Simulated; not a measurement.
Run this with the program's Python interface and show what comes out.

Input file `input.yaml`:
```yaml
crystal:
  lattice:
    - [4.313309, 0.0, 0.0]
    - [0.0, 4.313309, 0.0]
    - [0.0, 0.0, 4.313309]
  atoms:
    - { symbol: K, position: [0.5, 0.5, 0.5] }
    - { symbol: Ag, position: [0.0, 0.0, 0.0] }
    - { symbol: F, position: [0.0, 0.0, 0.5] }
    - { symbol: F, position: [0.5, 0.0, 0.0] }
    - { symbol: F, position: [0.0, 0.5, 0.0] }
kpoints:
  mp_grid: { grid: [6, 6, 6] }
hamiltonian:
  xc: pbesol
scf:
  occupations: { method: cold, width: 0.1 }
output:
  stress: true
  eigenvalues: true
```

The script, `yaml_run_kagf3.py`:
```python
import dft
import numpy as np

planned = dft.Session.from_deck('input.yaml').plan(threads=1, pin='off')
result = planned.execute()
rep = result.report

n_atoms = len(rep['lattice']['sites'])
print('F =', round(rep['free_energy_ev'], 4), 'eV for', n_atoms, 'atoms')
print('E(sigma -> 0) =', round(rep['energy_sigma0_ev'], 4), 'eV, TS =', round(rep['entropy_ts_ev'], 5), 'eV')
print('closed by', rep['closed_by'], 'after', rep['n_iterations'], 'iterations')

gap = None if 'band_edges_ev' not in rep else rep['band_edges_ev'][1] - rep['band_edges_ev'][0]
print('gap on the k mesh:', 'withheld (metal, or smearing too wide to tell)' if gap is None else f'{gap:.3f} eV')
print('lowest empty less highest filled band, by band count:', round(rep['gap_by_band_count_ev'], 3), 'eV')

fermi = rep['fermi_energy_ev']
print('levels less the Fermi level (eV) at the first k-points')
for k, levels in list(zip(rep['kpoints_frac'], rep['eigenvalues_ev']))[:3]:
    print('k = ({:.3f}, {:.3f}, {:.3f})'.format(*k))
    print('   ', ' '.join(f'{e - fermi:.3f}' for e in levels))

sigma = rep['stress_gpa']
voigt = [sigma[0][0], sigma[1][1], sigma[2][2], sigma[1][2], sigma[0][2], sigma[0][1]]
print('stress xx yy zz yz xz xy (GPa, compression positive):', ' '.join(f'{s:.3f}' for s in voigt))
print('P =', round(10 * float(np.mean(voigt[:3])), 2), 'kbar')
```

```console
$ python yaml_run_kagf3.py
DeckWarning: basis.ecutwfc = 420 eV, auto-derived from the records' recommended cutoffs: set by K (normal level)
F = -11440.3664 eV for 5 atoms
E(sigma -> 0) = -11440.3631 eV, TS = 0.00988 eV
closed by deck_thresholds after 8 iterations
gap on the k mesh: withheld (metal, or smearing too wide to tell)
lowest empty less highest filled band, by band count: -3.203 eV
levels less the Fermi level (eV) at the first k-points
k = (0.000, 0.000, 0.000)
    -90.788 -54.306 -54.306 -54.306 -28.557 -22.357 -22.035 -22.035 -12.088 -12.088 -12.088 -4.801 -4.801 -4.801 -3.240 -3.240 -3.240 -3.177 -3.177 -3.177 -3.075 -3.075 -3.075 -2.536 -2.536 2.720 7.141 7.141 8.698 9.360
k = (0.000, 0.000, 0.167)
    -90.788 -54.306 -54.306 -54.306 -28.555 -22.333 -22.037 -22.034 -12.093 -12.083 -12.083 -5.308 -4.786 -4.786 -3.714 -3.714 -3.522 -3.276 -3.215 -3.215 -3.072 -2.548 -2.548 -2.535 -1.807 3.162 7.257 7.312 8.702 9.267
k = (0.000, 0.000, 0.333)
    -90.788 -54.306 -54.306 -54.306 -28.551 -22.287 -22.039 -22.032 -12.102 -12.074 -12.074 -6.071 -4.736 -4.736 -4.142 -4.142 -3.762 -3.347 -3.241 -3.241 -3.067 -2.534 -2.085 -2.085 -1.068 4.314 6.934 7.674 9.107 9.107
stress xx yy zz yz xz xy (GPa, compression positive): -0.089 -0.089 -0.089 0.000 -0.000 0.000
P = -0.89 kbar
```
(Warnings from the package without file and line, repeats left out.)

Reading the output:
- Absolute energies stand on the zero of these potentials, so only differences at equal settings mean something. A total without «per atom» is that of the cell as typed.
- The cell holds an odd number of electrons and is run without spin, so a magnetic state may lie lower.
- For a metal this k-point mesh is coarse: on a finer one energies can move by several to tens of meV an atom and pressures by half a GPa or more, differences at one mesh by less.
- A gap by band count of zero or less means overlapping bands, a metal, and at an odd count of electrons it is no gap at all.
- The structure comes from a database of computed cells and needn't be a stable or known phase.
- Levels are Kohn-Sham eigenvalues on this mesh, without spin-orbit coupling.
- Timing: 3.3 s on 1 thread of Arm Neoverse V1, with other jobs on the host, peak memory 0.4 GiB.

(Lines on the test bed's own set-up are left out of the output.)
